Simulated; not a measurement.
Method: DFT r2SCAN, scalar-relativistic, plane waves, PAW.

Settings: cutoff 500 eV, Γ-centred mesh 12×12×6 on the computed 4-atom cell, Gaussian smearing of 0.02 eV; no spin polarisation.

```
H C
1.0
     2.58720    0.00000    0.00000
    -1.29360    2.24058    0.00000
     0.00000    0.00000    4.98724
H C
2 2
Direct
  0.33333 0.66667 0.77383
  0.66667 0.33333 0.22617
  0.33333 0.66667 0.54708
  0.66667 0.33333 0.45292
```

(1) Is this geometry at equilibrium? Which atom feels the largest force?

(2) Give all forces and the stress.

The cell holds layers, and where no dispersion correction was added their binding is poorly described.

## Answers

(1) It isn't. Atom 1 (H) feels (0.00, 0.00, -0.82) eV/Å, 0.821 eV/Å in size, and symmetry-related atoms feel the same size.

(2)
```csv
atom,Fx,Fy,Fz
H1,0.000,0.000,-0.821
H2,0.000,0.000,0.821
C3,0.000,0.000,0.139
C4,0.000,0.000,-0.139
```
Stress (GPa, compression positive):
```
-12.42   0.00   0.00
  0.00 -12.42   0.00
  0.00   0.00 -12.18
```

Run time: the r2SCAN single point behind this (4 atoms in its input) took 2.7 s of wall time on one thread (processor not recorded). The program was a development build.
